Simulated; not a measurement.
Recipe of this trial structure of Mo₂SeS₃: random cell by space group and Wyckoff sites (P-6m2, No. 187). Its size is a rough estimate.

```
Mo Se S
1.0
     4.42314    0.00000    0.00000
    -2.21157    3.83056    0.00000
     0.00000    0.00000    7.73204
Mo Se S
2 1 3
Direct
  0.33333 0.66667 0.20962
  0.33333 0.66667 0.79038
  0.00000 0.00000 0.00000
  0.00000 0.00000 0.50000
  0.00000 0.00000 0.25149
  0.00000 0.00000 0.74851
```

These are results of DFT PBE, scalar-relativistic, plane waves, PAW, not measurements. Cutoff 420 eV, Gaussian smearing, Γ-centred meshes. Cell and atoms relax first on a coarse mesh and then on a finer one. In between, the cell is made exact in the group found at 0.06 Å. In metals the finer mesh still leaves noise of several meV/atom or more. The steps can't lower the symmetry of their start. Collinear spin, starting moments Mo 1.0 (×2) μB; they died out on the coarse mesh, so the last step has no spin.

A guess keeps its type if space group and coordination stay and the shape of the cell changes little (axis ratios within about 15 %, angles within 6°); the volume may change.

Task: Does this structure survive the relaxation?

Result: It doesn't keep its type. The symmetry stays P-6m2 (No. 187). The volume per atom shrinks by 19.9 %, from 21.8 to 17.5 Å³. The shortest distance goes from 1.92 Å (S–S) to 2.34 Å (S–S). The ratio c/a of the conventional cell changes by a factor of 2.02. Counting neighbours within 15 % of an atom's shortest distance, the start has Mo 3, S 2, Se 2 and the end Mo 6, S 2/4, Se 6. In detail, at the end Mo has 3 S at 2.38 Å and 3 Se at 2.69 Å; Se has 6 Mo at 2.69 Å, 6 Se at 3.25 Å and 2 S at 3.39 Å; around S on a site of symmetry -6m2 lie 2 S at 2.34 Å; 1 more site not described.

```
Mo Se S
1.0
     3.25013    0.00000    0.00000
    -1.62507    2.81470    0.00000
     0.00000    0.00000   11.47597
Mo Se S
2 1 3
Direct
  0.33333 0.66667 0.16824
  0.33333 0.66667 0.83176
  0.00000 0.00000 0.00000
  0.00000 0.00000 0.50000
  0.00000 0.00000 0.29576
  0.00000 0.00000 0.70424
```

The zero of energy is the elements' standard structures at the same level; no fitted shifts are applied.

Task: At what energy does it end?

Result: −0.08 eV/atom.

The last run used a 12×12×4 mesh (in the run's order of axes) for its 6-atom cell and Gaussian smearing of 0.10 eV. The reference forms of S and Se are held partly by dispersion forces, which this level lacks. Symmetry constrained the relaxation, so the result can be a saddle point. Another cell of Mo2SeS3 relaxed alike, in P3m1 (a Materials Project cell), lies 0.75 eV/atom lower, so this cell isn't the stable form at this level.

In counts of neighbours, a slash parts the counts of unlike sites.

Wall time of the runs with 6 atoms in the input, where recorded: PBE single point, 50 s; PBE cell relaxation (3 runs), 86 s to 12 min each. They ran on one thread of Arm Neoverse N1. Launch command: `dft run input.yaml --threads 1 --pin off --max-ram 2560MiB --backend cpu --events-out ev --progress --plain --runs-dir out`. This isn't a like-for-like benchmark. The hosts were shared, so the times are rough. The program was a development build.
